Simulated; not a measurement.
A crystal relaxed with r2SCAN in a PAW code has space group Fm-3m (No. 225) and a = 7.004 Å.

```json
{"atom": "Cs", "site": "4a", "x": "0.0000", "y": "0.0000", "z": "0.0000"}
{"atom": "Xx", "site": "4b", "x": "0.5000", "y": "0.0000", "z": "0.0000"}
```

r2SCAN gives an indirect gap of 5.49 eV, from X to Γ; the least direct gap is 5.51 eV at Γ. The HSE06 gap is indirect, 6.17 eV (X to Γ), below the direct gap of 6.20 eV at Γ. With PBE the valence top lies at X and the conduction bottom at Γ, 4.93 eV higher; the smallest vertical gap, at Γ, is 4.95 eV. Meshes: r2SCAN 6×6×6, HSE06 4×4×4, PBE 6×6×6. r2SCAN's ε∞ is 2.3 in all directions.

Question: Which element is Xx?
A. I
B. H
C. Cl
D. F

Answer: C. Xx is Cl: CsCl (Fm-3m) from a database structure. Cs has 6 Cl at 3.50 Å; Cl has 6 Cs at 3.50 Å.

Calculated for a static, non-magnetic cell.

Spin-orbit coupling is left out.

The meshes of the hybrids are coarse, so their gaps aren't converged to the digits shown.

Cost: 8 timed runs behind this (inputs of 2 atoms) took 0.95 to 35 s of wall time each (median 5 s), on 2 threads of Arm Neoverse V1. For example: PBE band structure, 1.6 s; HSE06 single point, 35 s. This isn't a like-for-like benchmark. The hosts were shared, and the program was a development build.
